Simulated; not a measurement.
## Density of states of EuSe

```xyz
2
Lattice="0.0000 3.0890 3.0890 3.0890 0.0000 3.0890 3.0890 3.0890 0.0000" Properties=species:S:1:pos:R:3 pbc="T T T"
Eu    0.0000    0.0000    0.0000
Se    3.0890    3.0890    3.0890
```

The cell is COD entry 1537358, as deposited and not checked against the literature; nothing was relaxed. It is an old determination, and later ones may differ.

Where the f shell is localised, expect the real compound to differ from this run without U.

The magnetic state is the one reached from the start moments; no search over orders was made, so it needn't be the ground state.

No spin–orbit coupling, which matters for the heavy atoms here.

Theory: DFT, PBE, all-electron LAPW, scalar-relativistic.

Sampling and basis: a Γ-centred 12×12×12 k mesh, Fermi–Dirac smearing of 0.08 eV, basis error target 0.5 meV/atom, spin-polarised from start moments Eu1 7 μB, ending with a cell moment of 6.98 μB.

States per eV and cell, averaged over 0.6 eV, from -5.2 to 1.2 eV, with energies (bin centres) from the Fermi level; empty bins are left out. The partial columns, the largest 4 alone, are projections on Löwdin-orthogonalised atomic shells (those that the program's projection atoms carry: the occupied ones and, for some elements, an empty d or f shell; other empty shells have no column), summed over atoms of an element and both spins. Weights on diffuse s and p shells depend on that basis and aren't pure angular character.

```json
{"E (eV)": "-5.0", "spin-up": "0.30", "spin-down": "0.10", "Eu 4f": "0.00", "Se 4p": "0.24", "Eu 5d": "0.10", "Eu 6s": "0.05"}
{"E (eV)": "-4.4", "spin-up": "1.03", "spin-down": "0.94", "Eu 4f": "0.01", "Se 4p": "1.32", "Eu 5d": "0.33", "Eu 6s": "0.25"}
{"E (eV)": "-3.8", "spin-up": "1.25", "spin-down": "0.63", "Eu 4f": "0.02", "Se 4p": "1.42", "Eu 5d": "0.31", "Eu 6s": "0.07"}
{"E (eV)": "-3.2", "spin-up": "2.18", "spin-down": "2.77", "Eu 4f": "0.09", "Se 4p": "3.85", "Eu 5d": "0.91", "Eu 6s": "0.01"}
{"E (eV)": "-2.6", "spin-up": "0.24", "spin-down": "0.57", "Eu 4f": "0.03", "Se 4p": "0.69", "Eu 5d": "0.08", "Eu 6s": "0.00"}
{"E (eV)": "-0.8", "spin-up": "1.61", "spin-down": "0.00", "Eu 4f": "1.44", "Se 4p": "0.00", "Eu 5d": "0.17", "Eu 6s": "0.00"}
{"E (eV)": "-0.2", "spin-up": "10.14", "spin-down": "0.01", "Eu 4f": "9.95", "Se 4p": "0.06", "Eu 5d": "0.12", "Eu 6s": "0.00"}
{"E (eV)": "0.4", "spin-up": "0.30", "spin-down": "0.17", "Eu 4f": "0.06", "Se 4p": "0.04", "Eu 5d": "0.35", "Eu 6s": "0.00"}
{"E (eV)": "1.0", "spin-up": "0.57", "spin-down": "0.34", "Eu 4f": "0.05", "Se 4p": "0.07", "Eu 5d": "0.70", "Eu 6s": "0.05"}
```

Task: Which of the resolved shells contributes most within 0.3 eV of the Fermi level?

Result: Eu 4f, with 74 % of all states there; Eu 5d follows with 19 %.

Task: Where is the centre of the filled Eu 4f states between -14 eV and the top of the filled states?

Result: -0.46 eV from the Fermi level.

Cost: the run behind this (2 atoms in its input) took 2.3 min of wall time on one thread of Arm Neoverse V1. The command was `dft run input.yaml --threads 1 --pin off --max-ram 3072MiB --backend cpu --events-out ev --progress --plain --runs-dir out`. The host was shared, and the program was a development build.
